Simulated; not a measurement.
# CdO (Monteponite) (Fm-3m): settings compared

The runs below take CdO (Monteponite) through relaxation of cell and atoms, with RPBE, revPBE, BLYP.

Program: an electronic-structure code. These are calculated values, not measurements. Logs are shortened: lines on timing, memory, paths and dates and some standing lists are left out, and cuts for length are marked.

### Step 1. The crystal as given

It takes space group Fm-3m (No. 225, cubic). Conventional cell: a = 4.699 Å, b = 4.699 Å, c = 4.699 Å, α = 90.00°, β = 90.00°, γ = 90.00°. Cd (site symmetry m-3m) is surrounded by 6 O at 2.35 Å. O (site symmetry m-3m) has 6 Cd at 2.35 Å as nearest neighbours.

### Step 2. Relaxation of cell and atoms, RPBE

input.yaml

```yaml
crystal:
  lattice:
    - [0.0, 2.3495, 2.3495]
    - [2.3495, 0.0, 2.3495]
    - [2.3495, 2.3495, 0.0]
  atoms:
    - { symbol: Cd, position: [0.0, 0.0, 0.0] }
    - { symbol: O, position: [0.5, 0.5, 0.5] }
hamiltonian:
  xc: rpbe
  pseudopotentials: { kind: paw }
kpoints:
  mp_grid: { grid: [10, 10, 10] }
scf:
  occupations: { method: fermi_dirac, width: 0.05 }
output:
  forces: true
  stress: true
relax:
  f_tol: 0.01
  max_steps: 40
  cell: { stress_tol: 0.05 }
```

Potentials or basis: built-in PAW.

Command:

```console
dft run input.yaml --threads 2 --pin off --max-ram 5632MiB --backend cpu --events-out ev --progress --plain --runs-dir out
```

The program printed:

```text
Warning: RAYON_NUM_THREADS=2 ignored (pool sized by the plan → 2); use --threads N
Engine: dft, aarch64-unknown-linux-gnu
Pseudopotentials: kind: paw
Pseudopotential: Cd, paw, valence charge 20, recommended cutoff 420 eV (normal), Cd.paw
Pseudopotential: O, paw, valence charge 6, recommended cutoff 420 eV (normal), O.paw
Functional definition: RPBE
  parameter kappa = 0.804
  parameter beta = 0.06672455060314922
  exchange = rpbe_x(kappa = kappa, mu = beta*pi^2/3)
  correlation = pbe_c(beta = beta)
Crystal: 2 atoms, lattice volume = 25.939 Å³
Basis set: ecut = 420 eV, 531 PW (Γ), exchange–correlation on 48×48×48 points (8 copies of the dense FFT grid, shifted against one another)
Bands: 17, of which v1, the nominal top of the filled ones, is band 13 counted from 1 (12 counted from 0)
Symmetry: 48 space group operations
Space group: Fm-3m (ITA 225), of the structure as read, at distance tolerance 3.0e-5 Å
k-points: 47 of 1000
Non-local potential: Cd, projectors of the file, l = 0: 3, l = 1: 2, l = 2: 2, l = 3: 1
Non-local potential: O, projectors of the file, l = 0: 2, l = 1: 2, l = 2: 1
PAW form: soft (Blöchl's): semilocal exchange-correlation on the pseudo side does not see the compensation charge
PAW frozen core: Cd, regenerated for the run's functional, and the local potential with it (the file was generated under x = pbe(κ = 0.804, μ = 0.2195149727645171), c = pbe(β = 0.06672455060314922))
PAW frozen core: O, regenerated for the run's functional, and the local potential with it (the file was generated under x = pbe(κ = 0.804, μ = 0.2195149727645171), c = pbe(β = 0.06672455060314922))
PAW one-centre angular grid: Cd, 590 points (default); XC on 64 Gauss nodes
PAW one-centre angular grid: O, 110 points (default); XC on 64 Gauss nodes
Initial density: superposition of atomic densities (neutral atoms: chi_scale 0, normalization atom), corrected by the library's trained network
Initial wavefunctions: pseudopotential atomic-orbital guess
Functional: x = rpbe, c = pbe(β = 0.06672455060314922)
SCF iter   1: F=—  HF=-8831.346752 eV  |F-HF|=—  |Δ(HF+E_count)|=         —  Δρ=6.38e-3  dr2=8.64e-3  ethr=1.77e-3  ⟨swp⟩=5.3  Hψ=3580  notcnv=0
preconditioner: auto → none  [insulator: Δε(μ)=0.708 eV  Ē_g=15.603 eV  σ=0.050 eV  W_gap=0.96  n_scr=14 (ndim 8)  ℏωp=30.9 eV  f_vac=0.000  D(μ)=0.04/eV (n_scr^D=0)  ε∞_Penn≈4.9]
SCF iter   2: F=—  HF=-8831.344963 eV  |F-HF|=—  |Δ(HF+E_count)|=   1.79e-3  Δρ=2.23e-3  dr2=1.25e-3  ethr=3.32e-5  ⟨swp⟩=2.4  Hψ=1776  notcnv=0
SCF iter   3: F=—  HF=-8831.344773 eV  |F-HF|=—  |Δ(HF+E_count)|=   1.89e-4  Δρ=9.39e-4  dr2=2.00e-4  ethr=4.80e-6  ⟨swp⟩=2.1  Hψ=1127  notcnv=0
SCF iter   4: F=—  HF=-8831.344751 eV  |F-HF|=—  |Δ(HF+E_count)|=   2.27e-5  Δρ=1.08e-4  dr2=1.32e-6  ethr=7.71e-7  ⟨swp⟩=2.0  Hψ=932  notcnv=0
SCF iter   5: F=—  HF=-8831.344768 eV  |F-HF|=—  |Δ(HF+E_count)|=   1.68e-5  Δρ=1.52e-5  dr2=3.09e-8  ethr=5.06e-9  ⟨swp⟩=2.5  Hψ=1201  notcnv=0
SCF iter   6: F=-8831.344768 eV  HF=-8831.344768 eV  |F-HF|=8.73e-11  |Δ(HF+E_count)|=   3.67e-8  Δρ=2.37e-6  dr2=6.16e-10  ethr=1.19e-10  ⟨swp⟩=1.9  Hψ=2540  notcnv=0
SCF 1 converged in 6 iterations: F = -8831.344768 eV  dr2 = 6.16e-10
relax step   1: F+E_penalty+E_count = -8831.34476754 eV  Δ(F+E_penalty+E_count) = +0.000e0 eV  max|allowed force component| = 8.217e-30 eV/Å  Δτ_max = 0.0000 Å  P = +10.617 GPa  Ω = 25.939 Å³  (6 SCF iters, dr2 threshold 1.00e-7 eV, accepted)
Crystal: 2 atoms, lattice volume = 28.293 Å³
[... 74 lines left out ...]
iter 6 did not close the SCF: its close was put off for the readings that it lacked (scf_convergence_deferred on its scf_iter line)
SCF iter   6: F=-8831.410060 eV  HF=-8831.410060 eV  |F-HF|=1.82e-12  |Δ(HF+E_count)|=  1.82e-12  Δρ=1.31e-8  dr2=1.88e-14  ethr=1.00e-12  ⟨swp⟩=1.0  Hψ=799  notcnv=0
iter 7 did not close the SCF: its close was put off for the readings that it lacked (scf_convergence_deferred on its scf_iter line)
SCF iter   7: F=-8831.410060 eV  HF=-8831.410060 eV  |F-HF|=3.64e-12  |Δ(HF+E_count)|=  3.64e-12  Δρ=1.62e-9  dr2=2.11e-16  ethr=1.00e-12  ⟨swp⟩=1.0  Hψ=799  notcnv=0
iter 8 did not close the SCF: its close was put off for the readings that it lacked (scf_convergence_deferred on its scf_iter line)
SCF iter   8: F=-8831.410060 eV  HF=-8831.410060 eV  |F-HF|=1.82e-12  |Δ(HF+E_count)|=  1.82e-12  Δρ=3.80e-10  dr2=1.63e-17  ethr=1.00e-12  ⟨swp⟩=1.0  Hψ=799  notcnv=0
SCF iter   9: F=-8831.410060 eV  HF=-8831.410060 eV  |F-HF|=1.82e-12  |Δ(HF+E_count)|=    0.00e0  Δρ=1.90e-11  dr2=3.73e-20  ethr=1.00e-12  ⟨swp⟩=1.0  Hψ=1786  notcnv=0
SCF 7 converged in 9 iterations: F = -8831.410060 eV  dr2 = 3.73e-20
relax step   7: F+E_penalty+E_count = -8831.41006002 eV  Δ(F+E_penalty+E_count) = -2.028e-4 eV  max|allowed force component| = 2.794e-30 eV/Å  Δτ_max = 0.0000 Å  P = +0.024 GPa  Ω = 28.061 Å³  stress off target by 2.40e-2 GPa  SCF on the basis re-selected at this cell (its energy is not comparable with the rows above)  (9 SCF iters)
basis re-selected at this cell: Δ(F+E_penalty+E_count) = -2.028e-4 eV, ΔP = +0.005 GPa vs the last step (what re-selecting the basis moved, of the pressure what is left beyond the Pulay correction that the steps carried, after the strain that the cell walked since its last selection, with what the two solves' SCF thresholds leave and, on support functions, any second-order correction that the steps lacked; it is no measure of the basis error at this ecutwfc). This SCF's stress stands 2.40e-2 GPa from its target on what of the cell is left free (relax.cell.stress_tol is 5.00e-2 GPa) and its largest allowed force component is 2.79e-30 eV/Å (relax.f_tol is 1.00e-2 eV/Å): within both
SCF converged after 9 iterations
Free energy (F): -8831.410060 eV
Harris-Foulkes:  -8831.410060 eV  (|F-HF|=1.82e-12)
Internal energy: -8831.409500 eV  (E = F + TS)
E sigma→0 (E₀):  -8831.409780 eV
Entropy (-TS):   -0.000560 eV (-0.280 meV/atom)
Fermi energy:    11.524514 eV
--- Per-component energies (eV) ---
  E_band       = -384.015024
  E_kinetic    = 678.186664
  E_local      = -3177.429069  (includes V_loc(G=0)·N_el)
  E_nonlocal   = 81.815360
  E_hartree    = 1462.994835
  E_xc         = -250.250773
  E_vxc        = -314.644461  (∫ρ·V_xc dr)
  E_paw        = -4252.597304  (= ΣΔE_a)
  E_vpaw       = -577.935553  (= ΣTr[D̂ρ^β])
  E_aug_tail   = 0.002365  (compensation charges beyond the density's cutoff)
  E_ewald      = -3373.998497
  E_core_change = -0.133081  (= ΣΔE_core)
  E_smearing   = -0.000560  (= −TS)
  E_closure    = -0.000000  (closes the sum)
  Σ components = -8831.410060   (vs F -8831.410060, Δ=0.00e0)
--- Forces (eV/Å), atoms counted from 1 ---
  atom   1  Cd    -0.00000000     0.00000000    -0.00000000
  atom   2  O      0.00000000    -0.00000000    -0.00000000
  max |Σ_I F_I| component: 4.47e-30 eV/Å
--- Stress (GPa, compression-positive) ---
        0.024015      -0.000000      -0.000000
       -0.000000       0.024015      -0.000000
       -0.000000      -0.000000       0.024015
  P = ⅓ Tr σ = 0.0240 GPa (0.240 kbar)
--- Relaxed structure (5 steps of the walk, 5 accepted, 2 SCFs on fresh bases) ---
  F+E_penalty+E_count = -8831.41006002 eV   max|allowed force component| = 2.794e-30 eV/Å   (the final SCF, on the basis selected at the relaxed cell)
  cell:  # Å, volume = 28.0611 Å³
    - [-5.127218115583432e-34, 2.4118944864636838, 2.4118944864636838]
    - [2.4118944864636838, -1.1193895427285253e-33, 2.4118944864636838]
    - [2.4118944864636838, 2.4118944864636838, 6.002985176255116e-34]
  atoms:
    - { symbol: Cd, position: [4.376104386135412e-36, -2.9885590929772635e-36, -6.404055199224613e-36] }
    - { symbol: O, position: [0.5, 0.5, 0.5] }
```

It took 4.5 s on 2 threads of Arm Neoverse V1, shared host; peak memory 0.3 GiB.

Results:

* Free energy: -8831.4101 eV
* Relaxed volume: 14.03 Å³/atom
* Relaxed cell: a = 3.411 Å, b = 3.411 Å, c = 3.411 Å, α = 60.00°, β = 60.00°, γ = 60.00°
* Space group after relaxing (to 0.05 Å): Fm-3m (No. 225)
* Energy gained by relaxing: 32.6 meV/atom
* Ionic steps: 7
* Pressure after relaxing: 0.0 GPa

Step by step:
```csv
step,energy change (eV),largest force (eV/Å),volume (Å³)
1,0.0000,0.0000,25.94
2,-0.0550,0.0000,28.29
3,-0.0571,0.0000,28.01
4,-0.0572,0.0000,27.97
5,-0.0652,0.0000,27.97
6,-0.0651,0.0000,28.06
7,-0.0653,0.0000,28.06
```

Final structure:
```yaml
crystal:
  lattice:
    - [0.00000, 2.41189, 2.41189]
    - [2.41189, 0.00000, 2.41189]
    - [2.41189, 2.41189, 0.00000]
  atoms:
    - { symbol: Cd, position: [0.00000, 0.00000, 0.00000] }
    - { symbol: O, position: [0.50000, 0.50000, 0.50000] }
```

Caveat: the plane-wave basis is chosen anew once the cell has moved, so the energies of steps on either side of that aren't comparable; the pressure holds a Pulay correction of +0.4 GPa for the finite cutoff; the PAW data sets come from PBE, with cores solved anew for the run's functional, which leaves a small shift of forces and pressure. Zero-point motion and thermal expansion aren't in these numbers.

(Continued in part 2 of 2.)
